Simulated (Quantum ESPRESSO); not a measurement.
CrSBr:

```
Br Cr S
1.0
     3.54046    0.00000    0.00000
     0.00000    4.75547    0.00000
     0.00000    0.00000    8.39404
Br Cr S
2 2 2
Direct
  0.50000 0.50000 0.33404
  0.00000 0.00000 0.66596
  0.00000 0.50000 0.12126
  0.50000 0.00000 0.87874
  0.00000 0.00000 0.07050
  0.50000 0.50000 0.92950
```

The cell is a database's computed one.

Base run:

```yaml
Program: Quantum ESPRESSO 7.5
Functional: PBEsol
Potentials_or_basis: GBRV 1.5 PBEsol
Cutoff: 612 eV
Density_cutoff: 4898 eV
k_mesh: 8 × 6 × 3
Occupations: fermi-dirac, width 0.05 eV
Spin: collinear spin, ferromagnetic start
Starting_moments: "[0.0, 0.0, 3.0, 3.0, 0.0, 0.0] μB"
```

Its results: band gap on the k mesh 0.24 eV, direct; pressure -2.8 GPa; net moment 6.00 μB per cell; site moments Br +0.00; Cr +2.73; S -0.11 μB; largest force 0.341 eV/Å.

Q: The run is repeated on the same cell with these changes: functional from PBEsol to LDA; potentials or basis from GBRV 1.5 PBEsol to GBRV 1.5 LDA. What comes out?

A: Band gap on the k mesh 0.12 eV, direct; pressure -5.2 GPa; net moment 6.00 μB per cell; site moments Br +0.02; Cr +2.70; S -0.09 μB; largest force 0.488 eV/Å.

Caveats: only a ferromagnetic start was run, and an antiferromagnetic order may lie lower in energy; an odd mesh through Γ misses points on the zone boundary, where band edges often lie (some runs).

Wall time of the runs with 6 atoms in the input: PBEsol single point, 4.8 min on 2 MPI ranks of Intel Xeon Platinum 8375C (Ice Lake); LDA band structure, 9.1 min on 2 MPI ranks of Arm Neoverse V1. This isn't a like-for-like benchmark. The hosts were shared with other jobs, which can slow a run.
